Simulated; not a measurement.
# CdTe: the cost of one run

Computed with an electronic-structure code (DFT PBE, scalar-relativistic, plane waves, PAW, unless a step's input says otherwise).

1 further run of the same task is left out (set aside as unsound or not needed).

**1. Starting point**

It takes space group P6_422 (No. 181, hexagonal). Conventional cell: a = 4.619 Å, b = 4.619 Å, c = 10.480 Å, α = 90.00°, β = 90.00°, γ = 120.00°. Cd (site symmetry 222) is surrounded by 4 Te at 2.90 Å. Te (site symmetry 222) has 4 Cd at 2.90 Å as nearest neighbours.

Coordinates:

```cif
data_structure
_symmetry_space_group_name_H-M 'P6_422'
_symmetry_Int_Tables_number 181
_cell_length_a 4.6190
_cell_length_b 4.6190
_cell_length_c 10.4803
_cell_angle_alpha 90.000
_cell_angle_beta 90.000
_cell_angle_gamma 120.000
_cell_volume 193.64
loop_
_atom_site_label
_atom_site_type_symbol
_atom_site_symmetry_multiplicity
_atom_site_Wyckoff_symbol
_atom_site_fract_x
_atom_site_fract_y
_atom_site_fract_z
_atom_site_occupancy
Cd1 Cd 3 c 0.00000 0.50000 0.33333 1
Te1 Te 3 d 0.00000 0.50000 0.83333 1
```

It goes back to an entry of the Materials Project, which need not be the stable form.

It is the result of an earlier relaxation at this level (volume 32.27 Å³/atom; gap on the mesh: none (metal)).

**2. The scan**

The energy is mapped over two homogeneous strains (x along [1 0 0], y along [1 2 0], z along [0 0 1] of the conventional cell).

- engineering shear strain xy: 9 values from −8 to 8 %
- strain +e along x and -e along y: 9 values from −11.00 to 11.00 %

Nothing else is relaxed (fractional coordinates fixed). Energies count from the relaxed crystal. Points are written as (first, second).

**3. Grid point (−2 %, −11.00 %)**

Input file input.yaml:

```yaml
crystal:
  lattice:
    - [4.1109180903, -0.0461900909, 0.0]
    - [-2.0954608373, 4.4632939712, 0.0]
    - [0.0, 0.0, 10.4803128894]
  atoms:
    - { symbol: Cd, position: [1.0, 0.499949056, 0.6666666667] }
    - { symbol: Cd, position: [0.500050944, 0.500050944, 0.0] }
    - { symbol: Cd, position: [0.499949056, 0.0, 0.3333333333] }
    - { symbol: Te, position: [0.0, 0.4999963458, 0.1666666667] }
    - { symbol: Te, position: [0.5000036542, 0.5000036542, 0.5] }
    - { symbol: Te, position: [0.4999963458, 0.0, 0.8333333333] }
basis:
  ecutwfc: 420
kpoints:
  mp_grid: { grid: [12, 12, 4] }
hamiltonian:
  xc: pbe
  pseudopotentials: { kind: paw, paw: { folder: soft_1 } }
scf:
  occupations: { method: gaussian, width: 0.15 }
output:
  forces: true
  stress: true
  eigenvalues: true
```

On the command line:

```
dft run input.yaml --threads 4 --pin off --max-ram 8192MiB --backend cpu --events-out ev --progress --plain --runs-dir out
```

Q: Estimate wall time and peak memory on 4 threads of Intel Xeon 6975P-C (Granite Rapids), shared host.

About 38 s, with a peak of 2.3 GiB.
